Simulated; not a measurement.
# BaYAgSe3: a Ag atom hops into a vacancy

One Ag atom is taken out of a 2×1×1 supercell of BaYAgSe3. How high is the barrier for its neighbour Ag19, 4.21 Å away, to move into the hole? The program relaxes both ends, then the band.

All numbers below are computed with an electronic-structure code (DFT PBE, plane waves, PAW, scalar-relativistic, no spin polarisation).

## (1) Starting point

The cell holds 23 atoms (Ag3Ba4Se12Y4): a = 8.498 Å, b = 7.346 Å, c = 10.661 Å, α = 90.00°, β = 90.00°, γ = 73.19°.

The empty site lies at (10.57, -0.47, -2.62) Å, and Ag19 starts at (6.36, -0.42, -2.67) Å. All atoms were shaken by about 0.02 Å to break the symmetry.

The coordinates stand in the first input below.

## (2) Nudged elastic band

crystal.atoms is the first end and neb.final_atoms the second, which differs in Ag19 alone.

Contents of input.yaml:

```yaml
crystal:
  lattice:
    - [8.4983, 0.0, 0.0]
    - [2.124575, -7.031797, 0.0]
    - [0.0, 0.0, -10.661467]
  atoms:
    - { symbol: "Y", position: [-0.00206793, -0.00194392, -0.00038776] }
    - { symbol: "Y", position: [-0.00015834, -0.00075388, 0.4973901] }
    - { symbol: Se, position: [0.32040797, 0.72200289, 0.95156235] }
    - { symbol: Se, position: [0.18448292, 0.26936587, 0.45068858] }
    - { symbol: Se, position: [0.18035899, 0.27456178, 0.04713658] }
    - { symbol: Se, position: [0.31836766, 0.72592644, 0.54607379] }
    - { symbol: Ag, position: [0.26493916, 0.9363026, 0.7457883] }
    - { symbol: Se, position: [0.03731537, 0.84865577, 0.25052615] }
    - { symbol: Se, position: [0.45788319, 0.16114834, 0.74836959] }
    - { symbol: Ba, position: [0.12653934, 0.50269562, 0.74644701] }
    - { symbol: Ba, position: [0.37794752, 0.49953542, 0.25083445] }
    - { symbol: "Y", position: [0.49942339, -0.00636593, 0.00090449] }
    - { symbol: "Y", position: [0.49795976, -0.00216714, 0.50023318] }
    - { symbol: Se, position: [0.81688043, 0.72619456, 0.94787788] }
    - { symbol: Se, position: [0.6813919, 0.275719, 0.44946097] }
    - { symbol: Se, position: [0.68133756, 0.27584433, 0.05303282] }
    - { symbol: Se, position: [0.81843976, 0.72135118, 0.55083912] }
    - { symbol: Ag, position: [0.76652901, 0.93499723, 0.74878994] }
    - { symbol: Ag, position: [0.73280218, 0.06023681, 0.25086908] }
    - { symbol: Se, position: [0.53944283, 0.84872432, 0.25199404] }
    - { symbol: Se, position: [0.96102804, 0.15382138, 0.74940409] }
    - { symbol: Ba, position: [0.62191429, 0.49960444, 0.74918819] }
    - { symbol: Ba, position: [0.87882204, 0.49802186, 0.24990667] }
kpoints:
  mp_grid: { grid: [2, 2, 2] }
magnetization:
  spin_polarized: false
scf:
  occupations: { method: fermi_dirac, width: 0.1 }
hamiltonian:
  pseudopotentials: { kind: paw }
  xc: pbe
basis:
  ecutwfc: 420
neb:
  images: 3
  relax_end_points: true
  climbing: true
  f_tol: 0.1
  max_iterations: 40
  order_check: false
  final_atoms:
    - { symbol: "Y", position: [-0.00206793, -0.00194392, -0.00038776] }
    - { symbol: "Y", position: [-0.00015834, -0.00075388, 0.4973901] }
    - { symbol: Se, position: [0.32040797, 0.72200289, 0.95156235] }
    - { symbol: Se, position: [0.18448292, 0.26936587, 0.45068858] }
    - { symbol: Se, position: [0.18035899, 0.27456178, 0.04713658] }
    - { symbol: Se, position: [0.31836766, 0.72592644, 0.54607379] }
    - { symbol: Ag, position: [0.26493916, 0.9363026, 0.7457883] }
    - { symbol: Se, position: [0.03731537, 0.84865577, 0.25052615] }
    - { symbol: Se, position: [0.45788319, 0.16114834, 0.74836959] }
    - { symbol: Ba, position: [0.12653934, 0.50269562, 0.74644701] }
    - { symbol: Ba, position: [0.37794752, 0.49953542, 0.25083445] }
    - { symbol: "Y", position: [0.49942339, -0.00636593, 0.00090449] }
    - { symbol: "Y", position: [0.49795976, -0.00216714, 0.50023318] }
    - { symbol: Se, position: [0.81688043, 0.72619456, 0.94787788] }
    - { symbol: Se, position: [0.6813919, 0.275719, 0.44946097] }
    - { symbol: Se, position: [0.68133756, 0.27584433, 0.05303282] }
    - { symbol: Se, position: [0.81843976, 0.72135118, 0.55083912] }
    - { symbol: Ag, position: [0.76652901, 0.93499723, 0.74878994] }
    - { symbol: Ag, position: [1.22707565, 0.0665003, 0.24577215] }
    - { symbol: Se, position: [0.53944283, 0.84872432, 0.25199404] }
    - { symbol: Se, position: [0.96102804, 0.15382138, 0.74940409] }
    - { symbol: Ba, position: [0.62191429, 0.49960444, 0.74918819] }
    - { symbol: Ba, position: [0.87882204, 0.49802186, 0.24990667] }
```

Started as:

```console
$ dft run input.yaml --threads 4 --pin off --max-ram 8192MiB --backend cpu --events-out ev --progress --plain --runs-dir out
```

The log of the run, shortened:

```text
Warning: neb: disabling space-group detection — the band's intermediate images generally break the endpoint symmetry, so no spatial operation reduces the k-mesh or symmetrises the density, except that a semilocal band can use its path's symmetry ahead of convergence; time reversal is [...]
Warning: RAYON_NUM_THREADS=4 ignored (pool sized by the plan → 4); use --threads N
[...]
Pseudopotentials: kind: paw
Pseudopotential: Y, paw, valence charge 11, recommended cutoff 420 eV (normal), Y.paw
Pseudopotential: Se, paw, valence charge 16, recommended cutoff 420 eV (normal), Se.paw
Pseudopotential: Ag, paw, valence charge 19, recommended cutoff 420 eV (normal), Ag.paw
Pseudopotential: Ba, paw, valence charge 10, recommended cutoff 420 eV (normal), Ba.paw
Functional definition: PBE
[...]
parallel-image band execution: 3 concurrent image workers
NEB image 0
Crystal: 23 atoms, lattice volume = 637.111 Å³
Basis set: ecut = 420 eV, 12467 PW (Γ), exchange–correlation on 120×100×144 points (8 copies of the dense FFT grid, shifted against one another)
Bands: 200, of which v1, the nominal top of the filled ones, is band 167 counted from 1 (166 counted from 0)
Symmetry: 1 space group operations
k-points: 8
[...]
SCF iter   1: F=—  HF=-127630.098005 eV  |F-HF|=—  |Δ(HF+E_count)|=         —  Δρ=1.69e-3  dr2=3.18e-2  ethr=1.77e-3  ⟨swp⟩=7.8  Hψ=6295  notcnv=0  defer=1
[...]
NSCF: frozen V_eff on 8 k-points
NEB image 4
[...]
NSCF: frozen V_eff on 8 k-points
NEB end point (image 0): max|allowed force component| = 4.555e-1 eV/Å (the criterion of neb.relax_end_points is 2.000e-2)
NEB end point (image 4): max|allowed force component| = 4.092e-1 eV/Å (the criterion of neb.relax_end_points is 2.000e-2)
NEB image 0, for its relaxation
[...]
NEB image 0, for its relaxation
[...]
SCF iter   6: F=—  HF=-127630.157172 eV  |F-HF|=—  |Δ(HF+E_count)|=   2.74e-5  Δρ=4.37e-5  dr2=2.63e-5  ethr=9.11e-8  ⟨swp⟩=2.0  Hψ=1842  notcnv=0  defer=166
```

## (3) More of the same log

The log, continued, shortened:

```text
SCF iter   7: F=—  HF=-127630.157399 eV  |F-HF|=—  |Δ(HF+E_count)|=   2.27e-4  Δρ=1.46e-5  dr2=3.03e-6  ethr=7.89e-9  ⟨swp⟩=2.0  Hψ=2849  notcnv=0  defer=166
[...]
NEB image 0, for its relaxation
[...]
NEB image 0, for its relaxation
[...]
NEB image 0
[...]
NSCF: frozen V_eff on 8 k-points
NEB end point (image 0): relaxed in 26 SCF iterations, 0.155902 eV lower, largest move of an atom 0.119 Å; not tested for a saddle point
NEB image 4, for its relaxation
[...]
NEB image 4, for its relaxation
[...]
NEB image 4, for its relaxation
[...]
NEB image 4, for its relaxation
[...]
NEB image 4
[...]
NSCF: frozen V_eff on 8 k-points
NEB end point (image 4): relaxed in 27 SCF iterations, 0.164877 eV lower, largest move of an atom 0.126 Å; not tested for a saddle point
NEB image 1
[...]
SCF iter   6: F=—  HF=-127623.820065 eV  |F-HF|=—  |Δ(HF+E_count)|=   1.71e-4  Δρ=1.76e-5  dr2=7.00e-6  ethr=1.95e-8  ⟨swp⟩=2.0  Hψ=2751  notcnv=0  defer=33
```

## (4) The output, continued

The log, continued, shortened:

```text
SCF iter   7: F=—  HF=-127623.820063 eV  |F-HF|=—  |Δ(HF+E_count)|=   1.06e-6  Δρ=7.55e-6  dr2=1.10e-6  ethr=2.10e-9  ⟨swp⟩=2.0  Hψ=2213  notcnv=0  defer=33
[...]
NEB image 2
[...]
NEB image 3
[...]
SCF iter   9: F=-127623.921502 eV  HF=-127623.921502 eV  |F-HF|=5.92e-9  |Δ(HF+E_count)|=   1.57e-8  Δρ=7.29e-7  dr2=8.80e-9  ethr=3.00e-11  ⟨swp⟩=4.0  Hψ=4492  notcnv=0
[...]
NEB iter   1: max|band force component| = 1.384e2 eV/Å  barrier→ = 33.3167 eV  barrier← = 33.3166 eV  Δτ_max = 0.2000 Å  (48 SCF iters)
[...]
NEB iter   3: max|band force component| = 1.929e1 eV/Å  barrier→ = 5.7642 eV  barrier← = 5.7641 eV  Δτ_max = 0.2000 Å  (29 SCF iters)
[...]
NEB iter   5: max|band force component| = 4.211e0 eV/Å  barrier→ = 2.2250 eV  barrier← = 2.2249 eV  Δτ_max = 0.1677 Å  (27 SCF iters)
[...]
    - { symbol: Y, position: [0.4957669071415207, 0.00031403604498475145, 0.49538830942164924] }
    - { symbol: Se, position: [0.8146582864926932, 0.7190532067861096, 0.948763038485982] }
    - { symbol: Se, position: [0.7003953798095627, 0.25200937142770025, 0.43669451726186015] }
    - { symbol: Se, position: [0.7001966261070908, 0.2520792105322106, 0.06178429096506932] }
    - { symbol: Se, position: [0.81472331086568, 0.7189274036848529, 0.5498382163058664] }
    - { symbol: Ag, position: [0.7610342225916954, 0.936155215778518, 0.7492768437258454] }
    - { symbol: Ag, position: [0.9587605226585828, 0.17543518285262064, 0.2495357785596277] }
    - { symbol: Se, position: [0.4907465196550691, 0.8881233796915895, 0.24929392727905858] }
    - { symbol: Se, position: [0.9670772721989573, 0.1434147541944616, 0.7493554534212816] }
    - { symbol: Ba, position: [0.6315153427923255, 0.4886927284114222, 0.7493423802034102] }
    - { symbol: Ba, position: [0.8303337622450933, 0.5963397621458485, 0.2491757637690652] }
```

Wall time 15 min (4 threads of Arm Neoverse V2, shared host); peak memory 4.7 GiB.

## (5) The band, image by image

The 3 inner images lie between the fixed ends 0 and 4. Energy is taken from image 0, and the path length is the program's own coordinate along the band.

```
image  path (Å)  energy (eV)     Ag19 x y z (Å)  band force (eV/Å)
    0     0.000       0.0000   6.37 -0.36 -2.66                  -
    1     1.271       0.7805   7.38 -0.90 -2.66              0.009
   2*     2.541       1.5817   8.52 -1.23 -2.66              0.064
    3     3.856       0.7491   9.71 -0.98 -2.66              0.005
    4     5.171       0.0001  10.62 -0.36 -2.66                  -
```

The star marks the climbing image.

image, energy (eV) and a bar:
```
        0      0.000 
        1      0.780 ###############
        2      1.582 ##############################
        3      0.749 ##############
        4      0.000
```

The top of the band by iteration:

```
iteration  highest image above image 0 (eV)  largest band force (eV/Å)
        1                           33.3167                    138.445
        2                            8.4391                     28.389
        3                            5.7642                     19.289
        4                            3.1547                      8.384
        5                            2.2250                      4.211
        6                            1.8251                      2.251
        7                            1.6786                      0.920
        8                            1.8400                      0.499
        9                            1.6153                      0.193
       10                            1.5850                      0.127
       11                            1.5817                      0.064
```

Positions of all images (Å):

```xyz
23
Lattice="8.498 0.000 0.000 2.125 -7.032 0.000 0.000 0.000 -10.661" Properties=species:S:1:pos:R:3 pbc="T T T" image=0 dE=0.0000
Y     0.029   -0.017   -0.033
Y     0.029   -0.017   -5.286
Se    4.248   -5.079  -10.120
Se    2.119   -1.883   -4.738
Se    2.119   -1.883   -0.581
Se    4.248   -5.078   -5.860
Ag    4.248   -6.590   -7.989
Se    2.228   -5.994   -2.659
Se    4.253   -1.109   -7.991
Ba    2.115   -3.488   -7.989
Ba    4.220   -3.454   -2.659
Y     4.213   -0.012   -0.034
Y     4.213   -0.013   -5.284
Se    8.494   -5.093  -10.137
Se    6.372   -1.931   -4.786
Se    6.372   -1.932   -0.534
Se    8.495   -5.093   -5.843
Ag    8.494   -6.582   -7.989
Ag    6.372   -0.358   -2.659
Se    6.273   -5.977   -2.659
Se    8.491   -1.103   -7.991
Ba    6.376   -3.531   -7.990
Ba    8.522   -3.562   -2.660
23
Lattice="8.498 0.000 0.000 2.125 -7.032 0.000 0.000 0.000 -10.661" Properties=species:S:1:pos:R:3 pbc="T T T" image=1 dE=0.7805
Y     0.065    0.070    0.018
Y     0.065    0.071   -5.336
Se    4.267   -5.004  -10.104
Se    2.070   -1.868   -4.747
Se    2.069   -1.868   -0.571
Se    4.267   -5.004   -5.875
Ag    4.270   -6.523   -7.989
Se    2.453   -5.890   -2.658
Se    4.231   -1.104   -7.989
Ba    2.092   -3.447   -7.990
Ba    4.268   -3.287   -2.659
Y     4.179    0.006   -0.034
Y     4.179    0.006   -5.283
Se    8.471   -5.076  -10.138
Se    6.392   -1.871   -4.809
Se    6.392   -1.871   -0.508
Se    8.471   -5.075   -5.840
Ag    8.451   -6.567   -7.989
Ag    7.384   -0.900   -2.659
Se    6.192   -6.144   -2.659
Se    8.497   -1.033   -7.990
Ba    6.387   -3.470   -7.989
Ba    8.485   -3.941   -2.658
23
Lattice="8.498 0.000 0.000 2.125 -7.032 0.000 0.000 0.000 -10.661" Properties=species:S:1:pos:R:3 pbc="T T T" image=2 dE=1.5817
Y     0.048    0.142    0.039
Y     0.048    0.144   -5.357
Se    4.304   -4.982  -10.103
Se    2.016   -1.850   -4.715
Se    2.015   -1.851   -0.602
Se    4.304   -4.981   -5.875
Ag    4.302   -6.497   -7.989
Se    2.414   -5.747   -2.658
Se    4.233   -1.122   -7.988
Ba    2.099   -3.456   -7.990
Ba    4.276   -3.240   -2.658
Y     4.214   -0.003   -0.034
Y     4.214   -0.002   -5.282
Se    8.451   -5.056  -10.115
Se    6.488   -1.772   -4.656
Se    6.486   -1.773   -0.659
Se    8.451   -5.055   -5.862
Ag    8.456   -6.583   -7.988
Ag    8.521   -1.234   -2.660
Se    6.057   -6.245   -2.658
Se    8.523   -1.008   -7.989
Ba    6.405   -3.436   -7.989
Ba    8.323   -4.193   -2.657
23
Lattice="8.498 0.000 0.000 2.125 -7.032 0.000 0.000 0.000 -10.661" Properties=species:S:1:pos:R:3 pbc="T T T" image=3 dE=0.7491
Y    -0.011    0.075    0.000
Y    -0.011    0.075   -5.315
Se    4.286   -5.030  -10.124
Se    2.099   -1.930   -4.854
Se    2.098   -1.930   -0.462
Se    4.286   -5.030   -5.853
Ag    4.303   -6.512   -7.988
Se    2.167   -5.800   -2.657
Se    4.242   -1.106   -7.988
Ba    2.121   -3.494   -7.989
Ba    4.262   -3.334   -2.658
Y     4.269   -0.002   -0.029
Y     4.270   -0.002   -5.285
Se    8.475   -5.054  -10.117
Se    6.423   -1.812   -4.710
Se    6.422   -1.813   -0.604
Se    8.475   -5.053   -5.859
Ag    8.478   -6.577   -7.988
Ag    9.706   -0.980   -2.658
Se    6.140   -6.176   -2.657
Se    8.531   -1.025   -7.988
Ba    6.398   -3.431   -7.988
Ba    8.274   -3.872   -2.657
23
Lattice="8.498 0.000 0.000 2.125 -7.032 0.000 0.000 0.000 -10.661" Properties=species:S:1:pos:R:3 pbc="T T T" image=4 dE=0.0001
Y    -0.038   -0.015   -0.032
Y    -0.038   -0.013   -5.282
Se    4.248   -5.097  -10.135
Se    2.119   -1.934   -4.781
Se    2.121   -1.936   -0.532
Se    4.246   -5.095   -5.841
Ag    4.245   -6.585   -7.988
Se    2.019   -5.980   -2.657
Se    4.242   -1.106   -7.988
Ba    2.125   -3.532   -7.986
Ba    4.270   -3.564   -2.659
Y     4.276   -0.019   -0.033
Y     4.276   -0.018   -5.281
Se    8.494   -5.081  -10.118
Se    6.368   -1.885   -4.733
Se    6.368   -1.887   -0.580
Se    8.493   -5.079   -5.857
Ag    8.495   -6.592   -7.987
Ag   10.620   -0.358   -2.656
Se    6.478   -5.993   -2.656
Se    8.499   -1.111   -7.988
Ba    6.364   -3.493   -7.989
Ba    8.465   -3.451   -2.658
```

## (6) Summary of results

| quantity | value |
| --- | --- |
| relaxation of the ends | 0.156 eV lower, moves up to 0.12 Å; 0.165 eV lower, moves up to 0.13 Å |
| barrier forwards | 1.58 eV |
| barrier backwards | 1.58 eV |
| second end relative to first | 0.000 eV |
| highest image | 2 of 0 to 4, climbing |
| band iterations | 11 |

In words: Along this path the system climbs 1.58 eV from the first end (61 kT at 300 K); with a typical attempt rate of 10^13 per second that is roughly 10^-14 events a second. Both ends agree in energy to 1 meV. The input switches the test of curvatures off, so the top was not shown to be a first-order saddle. The cell of 23 atoms is small, so the barrier is not converged with size.
